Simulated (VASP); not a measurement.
# AlP (F-43m) in VASP: notebook

Aim: see how the results for AlP move with the level of theory and the settings. Levels: PBE, PBEsol, HSE06. Tasks: G0W0 quasiparticle levels, band structure, evGW0 quasiparticle levels.

All numbers are computed with VASP 6.6.1; they aren't measurements. Logs are shortened: lines on timing, memory, paths and dates and some standing lists are left out, and cuts for length are marked.

**The experiment to reproduce.**

From a printed reference work, data compilation, for a bulk crystal of AlP at 4.2 K: band gap 2.505 eV (indirect).

The results are compared with them further down.

### Step 1. Starting point

It takes space group F-43m (No. 216, cubic). Conventional cell: a = 5.451 Å, b = 5.451 Å, c = 5.451 Å, α = 90.00°, β = 90.00°, γ = 90.00°. P (site symmetry -43m) is surrounded by 4 Al at 2.36 Å. Al (site symmetry -43m) has 4 P at 2.36 Å as nearest neighbours.

### Step 2. G0W0 quasiparticle levels, PBE

The input, POSCAR:

```
AlP
1.0
    0.0000000000      2.7255000000      2.7255000000
    2.7255000000      0.0000000000      2.7255000000
    2.7255000000      2.7255000000      0.0000000000
P Al
1 1
Direct
    0.7500000000      0.7500000000      0.7500000000
    0.0000000000      0.0000000000      0.0000000000
```

The input, INCAR.step1:

```
ALGO = Normal
EDIFF = 1E-8
ENCUT = 450
GGA = PE
ISMEAR = 0
LASPH = True
LCHARG = False
LREAL = False
LWAVE = True
NELM = 100
PREC = Accurate
SIGMA = 0.01
```

The input, INCAR.step2:

```
ALGO = Exact
EDIFF = 1E-8
ENCUT = 450
GGA = PE
ISMEAR = 0
ISTART = 1
LASPH = True
LCHARG = False
LOPTICS = True
LREAL = False
LWAVE = True
NBANDS = 246
NELM = 1
PREC = Accurate
SIGMA = 0.01
```

The input, INCAR.step3:

```
ALGO = EVGW0
EDIFF = 1E-8
ENCUT = 450
ENCUTGW = 150
GGA = PE
ISMEAR = 0
ISTART = 1
LASPH = True
LCHARG = False
LREAL = False
LWAVE = False
NBANDS = 246
NBANDSGW = 12
NELMGW = 1
NOMEGA = 48
PREC = Accurate
PRECFOCK = Fast
SIGMA = 0.01
```

The input, KPOINTS:

```
k-points
0
Gamma
  3 3 3
```

Potentials or basis: VASP PAW PBE potentials, release 64 (P_GW, Al_GW).

Started as:

```sh
$ cat potpaw_PBE.64/P_GW/POTCAR potpaw_PBE.64/Al_GW/POTCAR > POTCAR
$ cp INCAR.step1 INCAR
$ mpirun -np 1 vasp_std > vasp.out
$ cp INCAR.step2 INCAR
$ mpirun -np 1 vasp_std > vasp.out
$ cp INCAR.step3 INCAR
$ mpirun -np 1 vasp_std > vasp.out
```

OUTCAR:

```text
EDIFF = 1E-8
   ENCUT = 450
   ENCUTGW = 150
   GGA = PE
   ISMEAR = 0
   ISTART = 1
   LASPH = True
   LREAL = False
   NELMGW = 1
   PREC = Accurate
   PRECFOCK = Fast

 Found      4 irreducible k-points:

 Following reciprocal coordinates:
            Coordinates               Weight
  0.000000  0.000000  0.000000      1.000000
  0.333333  0.000000  0.000000      8.000000
  0.333333  0.333333  0.000000      6.000000
 -0.333333  0.333333  0.000000     12.000000
   k-points           NKPTS =      4   k-points in BZ     NKDIM =     27   number of bands    NBANDS=    246
   number of dos      NEDOS =    301   number of ions     NIONS =      2
   total plane-waves  NPLWV =  21952
   dimension x,y,z NGX =    28 NGY =   28 NGZ =   28
   dimension x,y,z NGXF=    56 NGYF=   56 NGZF=   56
   ions per type =               1   1
   NGX,Y,Z   is equivalent  to a cutoff of  12.08, 12.08, 12.08 a.u.
   NGXF,Y,Z  is equivalent  to a cutoff of  24.15, 24.15, 24.15 a.u.
 SYSTEM =  unknown system
   PREC   = accura    normal or accurate (medium, high low for compatibility)
   ISTART =      1    job   : 0-new  1-cont  2-samecut
   ICHARG =      0    charge: 1-file 2-atom 10-const
   ISPIN  =      1    spin polarized calculation?
   LNONCOLLINEAR =      F non collinear calculations
   LSORBIT =      F    spin-orbit coupling
   LASPH  =      T    aspherical Exc in radial PAW
   ENCUT  =  450.0 eV  33.07 Ry    5.75 a.u.   6.67  6.67  6.67*2*pi/ulx,y,z
   NELM   =     60;   NELMIN=  2; NELMDL=  0     # of ELM steps
   EDIFF  = 0.1E-07   stopping-criterion for ELM
   LREAL  =      F    real-space projection
   EDIFFG = 0.1E-06   stopping-criterion for IOM
   NSW    =      0    number of steps for IOM
   IBRION =     -1    ionic relax: 0-MD 1-quasi-New 2-CG
   NFREE  =      0    steps in history (QN), initial steepest desc. (CG)
   ISIF   =      0    stress and relaxation
   ISYM   =      3    0-nonsym 1-usesym 2-fastsym
   POTIM  = 0.5000    time-step for ionic-motion
   TEBEG  =    0.0;   TEEND  =   0.0 temperature during run
   PSTRESS=    0.0 pullay stress
   NELECT =       8.0000    total number of electrons
   NUPDOWN=      -1.0000    fix difference up-down
   EMIN   =  10.00;   EMAX   =-10.00  energy-range for DOS
   EFERMI =   0.00;   METHOD = LEGACY
   ISMEAR =     0;   SIGMA  =   0.01  broadening in eV -4-tet -1-fermi 0-gaus
   EFERMI_NEDOS =   21; number of points for ismear=-14 and -15
   IALGO  =     38    algorithm
   IMIX   =      4    mixing-type and parameters
     AMIX     =   0.40;   BMIX     =  1.00
     AMIX_MAG =   1.60;   BMIX_MAG =  1.00
  volume/ion in A,a.u.               =      20.25       136.63
  Fermi-wavevector in a.u.,A,eV,Ry     =   0.953488  1.801831 12.369596  0.909140
  Thomas-Fermi vector in A             =   2.082148
   LORBIT       =      0    0 simple, 1 ext, 2 COOP (PROOUT), +10 PAW based schemes
   GGA     = PE    functional components
   LHFCALC =     T    Hartree Fock is set to
   PRECFOCK=fast      Normal, Fast or Accurate (Low or Medium for compatibility)
   ENCUT4O =  -1.0   cutoff for four orbital integrals eV
   NKREDX  =     1    reduce k-point grid by
   NKREDY  =     1    reduce k-point grid by
   NKREDZ  =     1    reduce k-point grid by
   AEXX    =    1.0000 exact exchange contribution
   HFSCREEN=    0.0000 screening length (either q_TF or 0.3 A-1)
   HFSCREENC=   0.0000 screening length for correlation (either q_TF or 0.3 A-1)
   ENCUTFOCK=  -1.0 apply spherical cutoff to Coloumb kernel
   IVDW    =     0    specifies the selected vdW correction
   LEPSILON=     F    determine dielectric tensor
   LRPA    =     F    only Hartree local field effects (RPA)
   LRPAFORCE           =     F    calculate RPA forces
   ENCUTGW             = 150.0    cutoff for response function in eV
   ENCUTGWSOFT         = 120.0    soft cutoff for Coulomb kernel in GW response function in eV
   ENCUTLF             =  -1.0    cutoff for local field effects
   NELMGW              =     1    number of iterations in solving QP/BSE equation
   NELMHF              =     1    number of iterations in the inner HF iteration
   NKREDLFX            =     1    NKREDLFY  =   1   NKREDLFZ  =   1
 non-spin polarized calculation
 Gauss-broadening in eV      SIGMA  =   0.01
  energy-cutoff  :      450.00
  volume of cell :       40.49
 maximum number of plane-waves:       893
 NGX is ok and might be reduce to    28
  NGX = 16; NGY = 16; NGZ = 16
   NGX = 13   NGY = 13   NGZ = 13
 maximum number of plane-waves:       172

 QP shifts <psi_nk| G(iteration)W_0 |psi_nk>: iteration 1
 for sc-GW calculations column KS-energies equals QP-energies in previous step
 and V_xc(KS)=  KS-energies - (<T + V_ion + V_H > + <T+V_H+V_ion>^1  + <V_x>^1)

 k-point   1 :       0.0000    0.0000    0.0000
  band No.  KS-energies  QP-energies   sigma(KS)   V_xc(KS)     V^pw_x(r,r')   Z            occupation Imag(sigma)

      1      -7.5325      -8.2552     -12.0286     -11.0661     -18.3884       0.7509       2.0000       1.3970
      2       4.0186       3.2693     -12.9693     -11.9873     -14.4720       0.7631       2.0000       0.0572
      3       4.0186       3.2693     -12.9693     -11.9873     -14.4720       0.7631       2.0000       0.0572
      4       4.0186       3.2693     -12.9693     -11.9873     -14.4720       0.7631       2.0000       0.0572
      5       7.3455       7.5539      -9.8546     -10.1275      -5.2000       0.7639       0.0000      -0.1080
      6       8.5126       8.7620      -9.3163      -9.6479      -4.7204       0.7521       0.0000      -0.1074
      7       8.5126       8.7620      -9.3163      -9.6479      -4.7204       0.7521       0.0000      -0.1074
      8       8.5126       8.7620      -9.3163      -9.6479      -4.7204       0.7521       0.0000      -0.1074
      9      12.7747      13.1031      -9.5047      -9.9378      -4.1382       0.7583       0.0000      -0.1913
     10      12.7747      13.1031      -9.5047      -9.9378      -4.1382       0.7583       0.0000      -0.1913
     11      14.2953      14.1903      -7.8565      -7.7231      -2.1975       0.7870       0.0000      -0.4128
     12      16.2347      16.1447      -8.1051      -7.9861      -2.0547       0.7560       0.0000      -0.5875

 k-point   2 :       0.3333    0.0000    0.0000
  band No.  KS-energies  QP-energies   sigma(KS)   V_xc(KS)     V^pw_x(r,r')   Z            occupation Imag(sigma)

      1      -6.4231      -7.0208     -12.3202     -11.4445     -18.3317       0.6825       2.0000       1.0623
      2      -0.3697      -1.1942     -11.5894     -10.4656     -14.3445       0.7336       2.0000       0.1654
      3       3.3930       2.6243     -12.7196     -11.7084     -14.3647       0.7601       2.0000       0.0547
      4       3.3930       2.6243     -12.7196     -11.7084     -14.3647       0.7601       2.0000       0.0547
      5       7.0417       7.2424      -9.3894      -9.6493      -4.9779       0.7721       0.0000      -0.0968
      6       8.9975       9.2209      -9.1527      -9.4455      -4.4446       0.7629       0.0000      -0.1237
      7       8.9975       9.2209      -9.1527      -9.4455      -4.4446       0.7629       0.0000      -0.1237
      8      11.9581      11.9851      -9.4750      -9.5116      -3.9971       0.7392       0.0000      -0.2436
      9      13.0822      13.3041      -9.4367      -9.7322      -3.9048       0.7514       0.0000      -0.2682
     10      13.0822      13.3041      -9.4367      -9.7322      -3.9048       0.7514       0.0000      -0.2682
     11      14.3335      14.2796      -8.3707      -8.3012      -2.6728       0.7765       0.0000      -0.3971
     12      19.3092      19.3697      -9.0749      -9.1573      -2.4778       0.7344       0.0000      -0.7365

 k-point   3 :       0.3333    0.3333    0.0000
  band No.  KS-energies  QP-energies   sigma(KS)   V_xc(KS)     V^pw_x(r,r')   Z            occupation Imag(sigma)

      1      -6.0259      -6.6182     -12.4658     -11.5766     -18.3027       0.6660       2.0000       0.9563
      2      -0.0355      -0.8239     -11.9814     -10.9059     -14.6450       0.7331       2.0000       0.1506
      3       2.2577       1.4492     -12.2160     -11.1367     -14.1656       0.7491       2.0000       0.0627
      4       2.2577       1.4492     -12.2160     -11.1367     -14.1656       0.7491       2.0000       0.0627
      5       6.1650       6.2201      -8.5339      -8.6047      -4.3766       0.7786       0.0000      -0.0931
      6       7.1497       7.2739      -8.7981      -8.9580      -4.4708       0.7759       0.0000      -0.0985
      7      12.4416      12.7087     -10.0619     -10.4213      -4.4706       0.7429       0.0000      -0.2519
      8      12.4416      12.7087     -10.0619     -10.4213      -4.4706       0.7429       0.0000      -0.2519
      9      13.6936      13.9146     -10.3500     -10.6444      -4.5671       0.7505       0.0000      -0.3030
     10      14.8508      15.1392      -9.7156     -10.1043      -3.8651       0.7420       0.0000      -0.3498
     11      18.3876      18.5340      -9.7633      -9.9633      -2.9702       0.7320       0.0000      -0.7701
     12      18.3876      18.5340      -9.7633      -9.9633      -2.9702       0.7320       0.0000      -0.7701

 k-point   4 :      -0.3333    0.3333    0.0000
  band No.  KS-energies  QP-energies   sigma(KS)   V_xc(KS)     V^pw_x(r,r')   Z            occupation Imag(sigma)

      1      -5.3117      -5.9219     -12.9504     -12.0561     -18.5217       0.6822       2.0000       0.8319
      2      -0.9402      -1.7538     -11.5402     -10.4171     -14.5550       0.7244       2.0000       0.1912
      3       0.4339      -0.4048     -11.2868     -10.1583     -13.5865       0.7433       2.0000       0.1130
      4       2.5228       1.7250     -12.3368     -11.2765     -14.1946       0.7524       2.0000       0.0586
      5       6.7839       6.8695      -8.6728      -8.7830      -4.3897       0.7764       0.0000      -0.0985
      6      10.4000      10.5646      -9.8298     -10.0455      -4.9274       0.7631       0.0000      -0.1464
      7      11.5511      11.7768      -9.5284      -9.8324      -4.1493       0.7426       0.0000      -0.2196
      8      11.8214      12.0895     -10.3009     -10.6622      -5.0235       0.7421       0.0000      -0.1940
      9      12.9114      13.1420      -9.4992      -9.8046      -4.0419       0.7549       0.0000      -0.2535
     10      12.9183      13.0428      -9.1622      -9.3301      -3.2712       0.7418       0.0000      -0.3279
     11      19.2473      19.2261      -8.7600      -8.7317      -2.4092       0.7506       0.0000      -0.7148
     12      19.7016      19.6288      -8.8084      -8.7127      -2.3057       0.7599       0.0000      -0.8268
```

Run time: 55 s. Hardware: 1 thread of Intel Xeon Platinum 8488C (Sapphire Rapids), shared host; peak memory 0.27 GiB.

These settings aren't checked as converged: the numbers below hold their error.

What came out:

| Property | Result |
| --- | --- |
| Band gap on the k mesh, mean-field level | 2.15 eV, indirect (least direct gap 3.33 eV) |
| Quasiparticle gap | 2.95 eV |
| Least direct quasiparticle gap | 4.28 eV |

Caveat: the k mesh is coarse (spacing up to 0.67 Å⁻¹), so the values aren't converged; bands, screening cutoff and mesh are small and nothing is extrapolated, so the quasiparticle values aren't converged; an odd mesh through Γ misses points on the zone boundary, where band edges often lie.

[end of part 1 of 3]
